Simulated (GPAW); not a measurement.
The system is CdS (Greenockite).

```
CELL_PARAMETERS angstrom
4.15000 0.00000 0.00000
-2.07500 3.59401 0.00000
0.00000 0.00000 6.73700
ATOMIC_POSITIONS crystal
Cd 0.66667 0.33333 0.50000
Cd 0.33333 0.66667 0.00000
S 0.66667 0.33333 0.87500
S 0.33333 0.66667 0.37500
```

```yaml
Program: GPAW 26.7.0
Task: relaxation of cell and atoms
Functional: PBEsol
Dispersion: D3(BJ)
Potentials_or_basis: PAW data sets generated in the run's folder for this functional
Cutoff: 600 eV
Basis: pw
k_mesh: 6 × 6 × 3
Occupations: fermi-dirac, width 0.05 eV
Spin: no spin polarisation
```

At the start: pressure -2.9 GPa; volume 25.12 Å³/atom.

Q: How do energy, volume and symmetry change on relaxing?

A: Over 6 steps the energy falls by 11.2 meV/atom and the volume is 23.94 Å³/atom (-4.7 %); space group P6_3mc (No. 186, to 0.05 Å).

The path:
| step | energy change (eV) | largest force (eV/Å) | pressure (GPa) | volume (Å³) |
| --- | --- | --- | --- | --- |
| 1 | 0.0000 | 0.0638 | -2.90 | 100.48 |
| 2 | -0.0086 | 0.0535 | -2.64 | 99.99 |
| 3 | -0.0441 | 0.0515 | 0.15 | 95.51 |
| 4 | -0.0446 | 0.0350 | -0.07 | 95.82 |
| 5 | -0.0447 | 0.0254 | -0.08 | 95.83 |
| 6 | -0.0448 | 0.0016 | -0.03 | 95.76 |

Final structure:
```
Cd S
1.0
     4.08097    0.00000    0.00000
    -2.04048    3.53422    0.00000
     0.00000    0.00000    6.63915
Cd S
2 2
Direct
  0.66667 0.33333 0.49924
  0.33333 0.66667 0.99924
  0.66667 0.33333 0.87575
  0.33333 0.66667 0.37575
```

Caveat: the real-space grid changes only in steps as the cell moves.

Timing: the PBEsol+D3(BJ) cell relaxation behind this (4 atoms in its input) took 3.3 min of wall time on one thread of Arm Neoverse V1. The host was shared with other jobs, which can slow a run.
